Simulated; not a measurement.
The system is TaRu.

```
CELL_PARAMETERS angstrom
3.05300 0.00000 0.00000
0.00000 3.05300 0.00000
0.00000 0.00000 3.38900
ATOMIC_POSITIONS crystal
Ta 0.50000 0.50000 0.50000
Ru 0.00000 0.00000 0.00000
```

- Program: an electronic-structure code
- Task: relaxation of cell and atoms
- Functional: PBEsol0
- Potentials or basis: built-in PAW
- Cutoff: 420 eV (not typed: the program's choice for these potentials)
- k mesh: 5 × 5 × 4
- Occupations: fermi-dirac, width 0.05 eV
- Spin: no spin polarisation

At the start: volume 15.79 Å³/atom.

How do energy, volume and symmetry change on relaxing?

It ends after 5 steps and the volume is 15.33 Å³/atom (-2.9 %); space group P4/mmm (No. 123, to 0.05 Å).

The path:
```
step  energy change (eV)  largest force (eV/Å)  volume (Å³)
   1              0.0000                0.0000        31.59
   2             -0.0282                0.0000        30.74
   3             -0.0297                0.0000        30.64
   4             -0.0298                0.0000        30.67
   5             -0.0294                0.0000        30.67
```

Final structure:
```xyz
2
Lattice="3.0080 0.0000 0.0000 0.0000 3.0080 0.0000 0.0000 0.0000 3.3892" Properties=species:S:1:pos:R:3 pbc="T T T"
Ta    1.5040    1.5040    1.6946
Ru    0.0000    0.0000    0.0000
```

Caveat: the k mesh is coarse (spacing up to 0.46 Å⁻¹), so the values aren't converged, least of all with exact exchange; the plane-wave basis is chosen anew once the cell has moved, so the energies of steps on either side of that aren't comparable; the PAW data sets come from PBE, with cores solved anew for the run's functional, which leaves a small shift of forces and pressure.

A run of the PBEsol0 cell relaxation behind this (2 atoms in its input) took 60 s (wall time) on 2 threads of Arm Neoverse V2, with a peak memory of 0.83 GiB. Launch command: `dft run input.yaml --threads 2 --pin off --max-ram 5632MiB --backend cpu --events-out ev --progress --plain --runs-dir out`. The host was shared, and the program was a development build.
